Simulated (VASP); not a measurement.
CaZn:

```
CELL_PARAMETERS angstrom
3.91817 0.00000 0.00000
-1.95909 3.39323 0.00000
0.00000 0.00000 4.33063
ATOMIC_POSITIONS crystal
Zn 0.66667 0.33333 0.50000
Ca 0.00000 0.00000 0.00000
```

The cell comes from a database or a generator and needn't be the stable form of this composition.

- Program: VASP 6.6.1
- Task: single point
- Functional: PBE
- Potentials or basis: VASP PAW PBE potentials, release 64 (Zn, Ca_sv)
- Cutoff: 520 eV
- k mesh: 8 × 8 × 6
- Occupations: fermi-dirac, width 0.05 eV
- Spin: no spin polarisation

On this cell: pressure -0.2 GPa; largest force under 0.003 eV/Å; band gap on the k mesh none (metal or under the smearing width).

The same run follows on a disturbed copy (atoms moved at random, drawn with an rms of 0.05 Å):

```xyz
2
Lattice="3.9182 0.0000 0.0000 -1.9591 3.3932 0.0000 0.0000 0.0000 4.3306" Properties=species:S:1:pos:R:3 pbc="T T T"
Zn    1.9731    1.1821    2.1593
Ca    0.0461    0.0344    0.0170
```

Problem. What changes?

Solution. The energy (extrapolated to zero smearing) moves by +0.9 meV/atom; pressure -0.2 GPa; largest force 0.085 eV/Å; band gap on the k mesh none (metal or under the smearing width).

Forces on the atoms (eV/Å):
```
Zn   0.055 -0.029  0.058
Ca  -0.055  0.029 -0.058
```

Stress tensor (GPa, compression positive):
```
 0.01  0.21  0.01
 0.21  0.23 -0.01
 0.01 -0.01 -0.83
```

Of two timed runs behind this (PBE single point; inputs of 2 atoms), the shorter took 24 s of wall time and the longer 1.9 min, on one MPI rank of Intel Xeon Platinum 8488C (Sapphire Rapids). Launch command: `mpirun -np 1 vasp_std > vasp.out`. The hosts were shared with other jobs.
